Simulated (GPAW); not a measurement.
Write an ASE script for GPAW 26.7.0 that does the following.

- Task: equation of state
- Functional: PBEsol
- Potentials or basis: PAW data sets generated in the run's folder for this functional
- Cutoff: 800 eV
- Basis: pw
- k mesh: 8 × 8 × 4
- Occupations: fermi-dirac, width 0.05 eV
- Spin: no spin polarisation
- Maxiter: 150
- Eos scales: [0.94, 0.96, 0.98, 1.0, 1.02, 1.04, 1.06]

MgZnO2:

```
CELL_PARAMETERS angstrom
3.30570 0.00000 0.00000
-1.65285 2.86282 0.00000
0.00000 0.00000 5.20910
ATOMIC_POSITIONS crystal
Zn 0.66667 0.33333 0.00318
Mg 0.33333 0.66667 0.49674
O 0.66667 0.33333 0.38934
O 0.33333 0.66667 0.88273
```

The cell comes from a database or a generator and needn't be the stable form of this composition.

One way to write it, as run:

run.py

```python
from ase import Atoms
from ase.eos import EquationOfState
from ase.io import Trajectory
from ase.units import GPa
from gpaw import GPAW, PW, setup_paths

setup_paths.insert(0, '.')

atoms = Atoms(['Zn', 'Mg', 'O', 'O'],
              cell=[[3.3057012125, 0.0, 0.0],
                    [-1.6528506062, 2.8628212273, 0.0],
                    [0.0, 0.0, 5.2091]],
              scaled_positions=[[0.6666666667, 0.3333333333, 0.003184],
                                [0.3333333333, 0.6666666667, 0.49674],
                                [0.6666666667, 0.3333333333, 0.389344],
                                [0.3333333333, 0.6666666667, 0.882732]],
              pbc=True)

traj = Trajectory('eos.traj', 'w')
volumes, energies = [], []
for x in [0.94, 0.96, 0.98, 1.0, 1.02, 1.04, 1.06]:
    a = atoms.copy()
    a.set_cell(atoms.cell * x**(1 / 3), scale_atoms=True)
    calc = GPAW(mode=PW(800),
                xc='PBEsol',
                kpts={'size': (8, 8, 4), 'gamma': True},
                occupations={'name': 'fermi-dirac', 'width': 0.05},
                nbands=30,
                convergence={'density': 1e-05, 'energy': 1e-05},
                maxiter=150,
                txt=f'eos-{x:.2f}.txt')
    a.calc = calc
    energies.append(a.get_potential_energy(force_consistent=True))
    volumes.append(a.get_volume())
    p = -a.get_stress()[:3].mean() / GPa
    calc.write(f'eos-{x:.2f}.gpw')
    traj.write(a)
    print(f'{x:.2f} {volumes[-1]:10.4f} A^3 {energies[-1]:14.6f} eV {p:9.3f} GPa', flush=True)

v0, e0, B = EquationOfState(volumes, energies, eos='birchmurnaghan').fit()
print(f'V0 = {v0:.4f} A^3, E0 = {e0:.6f} eV, B0 = {B / GPa:.2f} GPa')
```

Potentials or basis: PAW data sets generated in the run's folder for this functional, pw.

The run is started by

```bash
$ gpaw-setup -f PBEsol Mg O Zn
$ OMP_NUM_THREADS=1 python run.py
```

It gave:

| Property | Result |
| --- | --- |
| Equilibrium volume | 11.86 Å³/atom |
| Bulk modulus at fixed shape and positions | 132 GPa |
| Pressure derivative of the bulk modulus | 4.3 |

Caveat: the cell was scaled at fixed shape and fractional positions, which overstates the stiffness of a crystal with free parameters, most of all of layers and chains.

Run time: 6.5 min on 1 thread of Arm Neoverse V2, on a shared host, peak memory 0.37 GiB.
